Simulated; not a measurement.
Set up this calculation, as the native input.

```
Task                                : band structure
Functional                          : PBEsol
Potentials or basis                 : JTH PAW
Cutoff                              : 1230 eV (not typed: the program's choice for these potentials)
k mesh                              : 8 × 8 × 8
Occupations                         : fermi-dirac, width 0.05 eV
Spin                                : no spin polarisation
Path                                : [["G", "X", "M", "G", "R", "X"], ["M", "R"]]
Points for each segment of the path : 14
```

TiPd:

```xyz
2
Lattice="3.1800 0.0000 0.0000 0.0000 3.1800 0.0000 0.0000 0.0000 3.1800" Properties=species:S:1:pos:R:3 pbc="T T T"
Pd    0.0000    0.0000    0.0000
Ti    1.5900    1.5900    1.5900
```

These files were run (other wordings do the same):

input.yaml

```yaml
crystal:
  lattice:
    - [3.18, 0.0, 0.0]
    - [0.0, 3.18, 0.0]
    - [0.0, 0.0, 3.18]
  atoms:
    - { symbol: Pd, position: [0.0, 0.0, 0.0] }
    - { symbol: Ti, position: [0.5, 0.5, 0.5] }
hamiltonian:
  xc: pbesol
  pseudopotentials: { kind: paw, source: jth, xc_functional: pbe }
kpoints:
  mp_grid: { grid: [8, 8, 8] }
  band_path:
    path:
      - [[0.0, 0.0, 0.0], [0.0, 0.5, 0.0], [0.5, 0.5, 0.0], [0.0, 0.0, 0.0], [0.5, 0.5, 0.5], [0.0, 0.5, 0.0]]
      - [[0.5, 0.5, 0.0], [0.5, 0.5, 0.5]]
    npoints: 14
scf:
  occupations: { method: fermi_dirac, width: 0.05 }
  n_extra_bands: 6
output:
  forces: true
  stress: true
  eigenvalues: true
  fatbands: false
```

Potentials or basis: JTH PAW.

The run is started by

```bash
$ dft run input.yaml --threads 2 --pin off --max-ram 5632MiB --backend cpu --events-out ev --progress --plain --runs-dir out
```

Results of the run:

```yaml
Pressure: -6.7 GPa
Band_gap_on_the_k_mesh: none (metal or under the smearing width)
```

Wall time 5.5 s on 2 threads of AMD EPYC 7R13 Processor (Zen 3), on a shared host, peak memory 0.46 GiB.
